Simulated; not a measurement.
**HgTe under changes of volume**

One of the cells (32.157 Å³/atom); the others are scaled copies at fixed shape and fractional positions:

```
Hg Te
1.0
     0.00000    3.18000    3.18000
     3.18000    0.00000    3.18000
     3.18000    3.18000    0.00000
Hg Te
1 1
Direct
  0.00000 0.00000 0.00000
  0.50000 0.50000 0.50000
```

Measurements of this composition are mostly on another form, of space group No. 216.

| Quantity | Value |
| --- | --- |
| Program | unnamed code |
| Functional | r2SCAN |
| Potentials or basis | all-electron LAPW, scalar-relativistic |
| Cutoff | 187 eV (chosen from the basis error) |
| Basis error allowed | 0.001 eV/atom |
| k mesh | 7 × 7 × 7 |
| Occupations | fermi-dirac, width 0.05 eV |
| Spin | no spin polarisation |

```tsv
volume (Å³/atom)	energy over the lowest point (meV/atom)	pressure (GPa)
30.228	0.00	-3.1
30.871	14.10	-3.8
31.514	30.87	-4.4
32.157	49.92	-5.0
32.801	?	?
33.444	93.54	-5.8
34.087	117.55	-6.1
```

Question: What does the run at 32.801 Å³/atom give?

Answer: Energy over the lowest point 70.91 meV/atom; pressure -5.4 GPa.

Worked out: A Birch-Murnaghan fit of order 3 (a polynomial in V^(-2/3)) to the other rows has no minimum within the range. It gives 70.93 meV/atom at 32.801 Å³/atom, against the run's 70.91, and -dE/dV = -5.4 GPa, against -5.4.

Energies are extrapolated to zero smearing.

Timing: 7 timed runs behind this (r2SCAN single point; inputs of 2 atoms) needed 8.1 to 9.9 s of wall time each (median 8.5 s), on one thread of AMD EPYC 7R43 (Zen 3). Launch command: `dft run input.yaml --threads 1 --pin off --max-ram 3072MiB --backend cpu --events-out ev --progress --plain --runs-dir out`. The hosts were shared with other jobs. The program was a development build.
